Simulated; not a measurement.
⁹¹Zr nuclear quadrupole resonance in La2Zr2O7

Cell: a Materials Project structure (computed, not necessarily an observed phase).

Space group Fd-3m:1 (No. 227); a = 10.8070 Å.

| site | Wyckoff | site symmetry | x | y | z |
| --- | --- | --- | --- | --- | --- |
| La | 16c | .-3m | 0.3750 | 0.3750 | 0.1250 |
| Zr | 16d | .-3m | 0.3750 | 0.3750 | 0.6250 |
| O9 | 8a | -43m | 0.7500 | 0.7500 | 0.2500 |
| O11 | 48f | 2.mm | 0.2500 | 0.0431 | 0.7500 |

One atom of each set is listed; the run and its k-mesh use a cell of 22 atoms with edges of 7.64, 7.64, 7.64 Å.

All values are calculated (DFT, PBE, plane waves and PAW, scalar-relativistic, 420 eV cutoff, Γ-centred 4×4×4 k-points, Fermi–Dirac smearing 0.02 eV), not measured.

⁹¹Zr: I = 5/2, Q = -176.0 mb (year-2017 value). Static lattice, zero field.

Q: The simulated lines lie at 7.29, 14.6 MHz. What are |C_Q|, η and |V_zz| at Zr?

A: For I = 5/2 and η = 0 the lines are 3|C_Q|/20 and twice that; η pulls their ratio below 2. Here |C_Q| = 48.6 MHz, η = 0.00 and |V_zz| = 11.42 × 10²¹ V/m². The calculation gives V_zz positive; the lines don't show the sign. The site has 6 O at 2.11 Å.

An axis of threefold or higher order runs through Zr, so V_zz lies along it and η is zero.

Without spin–orbit coupling (the program notes it for Zr) the gradients can shift by some per cent, and by up to a factor of two, as the program warns.

Run time: the run behind this (22 atoms in its input) took 32 s on one thread of Intel Xeon Platinum 8259CL (Skylake/Cascade Lake). Launch command: `dft run input.yaml --threads 1 --pin off --max-ram 2560MiB --backend cpu --events-out ev --progress --plain --runs-dir out`. The host was shared, so the time is rough. The program was a development build.
